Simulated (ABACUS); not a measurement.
CaTl: equation of state with PBE

Crystal: CaTl.

```
Tl Ca
1.0
     3.84700    0.00000    0.00000
     0.00000    3.84700    0.00000
     0.00000    0.00000    3.84700
Tl Ca
1 1
Direct
  0.50000 0.50000 0.50000
  0.00000 0.00000 0.00000
```

```
Program                                       : ABACUS 3.10.1
Task                                          : equation of state
Functional                                    : PBE
Potentials or basis                           : PseudoDojo NC SR 0.4.1 PBE standard
Cutoff                                        : 925 eV
Density cutoff                                : 3701 eV
Basis                                         : plane waves
k mesh                                        : 7 × 7 × 7
Occupations                                   : fermi-dirac, width 0.05 eV
Spin                                          : no spin polarisation
Radial cutoff of the potentials (pseudo_rcut) : 10 bohr
SCF threshold on the density                  : 1e-08
Max SCF steps                                 : 100
Eigensolver                                   : dav
Mixing                                        : broyden
Mixing share                                  : 0.7
Symmetry key                                  : 1
Bands                                         : 16
```

```
Equilibrium volume                      : 29.40 Å³/atom
Bulk modulus                            : 32 GPa
Pressure derivative of the bulk modulus : 5.1
```

Energy against volume, from the lowest point:
| volume (Å³/atom) | energy (meV/atom) |
| --- | --- |
| 26.759 | 28.69 |
| 27.328 | 16.87 |
| 27.897 | 8.43 |
| 28.467 | 3.03 |
| 29.036 | 0.32 |
| 29.605 | 0.00 |
| 30.175 | 1.78 |

All runs of the series together: 30 s on 4 threads of Intel(R) Xeon(R) Platinum 8488C (Sapphire Rapids) (shared host).

Spin-orbit coupling is left out, which matters for the levels of Tl. Zero-point motion and thermal expansion aren't in these numbers.
